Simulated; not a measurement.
# InClO: the cost of one run

Program: an electronic-structure code. Level of theory: DFT PBEsol, scalar-relativistic, plane waves, PAW. These are calculated values, not measurements.

## (1) The system as given

It takes space group Pmmn (No. 59, orthorhombic). Conventional cell: a = 3.548 Å, b = 4.100 Å, c = 8.406 Å, α = 90.00°, β = 90.00°, γ = 90.00°. Around In (site symmetry mm2) lie 4 O at 2.14 to 2.24 Å and 2 Cl at 2.53 Å. Cl (site symmetry mm2) is surrounded by 2 In at 2.53 Å. O (site symmetry mm2) has 4 In at 2.14 to 2.24 Å as nearest neighbours.

Coordinates:

```cif
data_structure
_symmetry_space_group_name_H-M 'P 1'
_symmetry_Int_Tables_number 1
_cell_length_a 3.5480
_cell_length_b 4.1000
_cell_length_c 8.4058
_cell_angle_alpha 90.000
_cell_angle_beta 90.000
_cell_angle_gamma 90.000
_cell_volume 122.28
loop_
_atom_site_label
_atom_site_type_symbol
_atom_site_fract_x
_atom_site_fract_y
_atom_site_fract_z
_atom_site_occupancy
In1 In 0.00000 0.00000 0.11849 1
In2 In 0.50000 0.50000 0.88151 1
Cl1 Cl 0.00000 0.50000 0.66711 1
Cl2 Cl 0.50000 0.00000 0.33289 1
O1 O 0.50000 0.00000 0.95547 1
O2 O 0.00000 0.50000 0.04453 1
```

The structure comes from the Materials Project (structure only).

## (2) Quick check of gap, pressure and forces

File input.yaml:

```yaml
crystal:
  lattice:
    - [3.54801089, 0.0, 0.0]
    - [0.0, 4.10001033, 0.0]
    - [0.0, 0.0, 8.40576789]
  atoms:
    - { symbol: In, position: [0.0, 0.0, 0.11848714] }
    - { symbol: In, position: [0.5, 0.5, 0.88151286] }
    - { symbol: Cl, position: [0.0, 0.5, 0.66711134] }
    - { symbol: Cl, position: [0.5, 0.0, 0.33288866] }
    - { symbol: O, position: [0.5, 0.0, 0.95546784] }
    - { symbol: O, position: [0.0, 0.5, 0.04453216] }
basis:
  ecutwfc: 420
kpoints:
  mp_grid: { grid: [6, 4, 2] }
hamiltonian:
  xc: pbesol
scf:
  occupations: { method: gaussian, width: 0.1 }
output:
  forces: true
  stress: true
  eigenvalues: true
```

The run is started by

```sh
$ dft run input.yaml --threads 4 --pin off --max-ram 5120MiB --backend cpu --events-out ev --progress --plain --runs-dir out
```

Q: Estimate wall time and peak memory on 4 threads of an x86-64 CPU, shared host.

About 1.8 s, with a peak of 0.52 GiB.
